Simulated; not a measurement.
**What a change of settings does to a run on Mg**

The cell is COD entry 9008506, as deposited and not checked against the literature; nothing was relaxed. The listed cell was then made from it by scaling, straining or moving an atom.

First run: DFT, PBE, all-electron LAPW, scalar-relativistic.

Command: `dft run input.yaml --threads 1 --pin off --max-ram 2048MiB --backend cpu --events-out ev --progress --plain --runs-dir out` The run took 21 s on 1 thread of Arm Neoverse V2, with other jobs on the host.

```yaml
crystal:
  lattice:
    - [3.2092715325, -0.0641854306, -0.0641854306]
    - [-1.6602219797, 2.8114033901, -0.0234934982]
    - [-0.1042066, -0.1042066, 5.21033]
  atoms:
    - { symbol: Mg, position: [0.3333333333, 0.6666666667, 0.25] }
    - { symbol: Mg, position: [0.6666666667, 0.3333333333, 0.75] }
kpoints:
  mp_grid: { grid: [12, 12, 7] }
scf:
  occupations: { method: fermi_dirac, width: 0.05 }
hamiltonian:
  xc: pbe
  pseudopotentials: { kind: all_electron, lapw: { basis_error: 0.001 } }
output:
  forces: true
  stress: true
  eigenvalues: true
```

Result: converged; pressure -0.31 GPa; largest force 0.048 eV/Å; no gap on the k mesh; 6 SCF iterations.

The input is then changed:

```diff
@@ -8,10 +8,12 @@
     - { symbol: Mg, position: [0.6666666667, 0.3333333333, 0.75] }
 kpoints:
-  mp_grid: { grid: [12, 12, 7] }
+  mp_grid: { grid: [6, 6, 4] }
 scf:
   occupations: { method: fermi_dirac, width: 0.05 }
+  mixing: { preconditioner: none }
 hamiltonian:
   xc: pbe
   pseudopotentials: { kind: all_electron, lapw: { basis_error: 0.001 } }
+  dispersion: d3bj
 output:
   forces: true
```

(1) Predict the outcome of the changed run.

## Answers

(1) It converged; pressure -2.25 GPa; largest force 0.056 eV/Å; no gap on the k mesh; 6 SCF iterations.
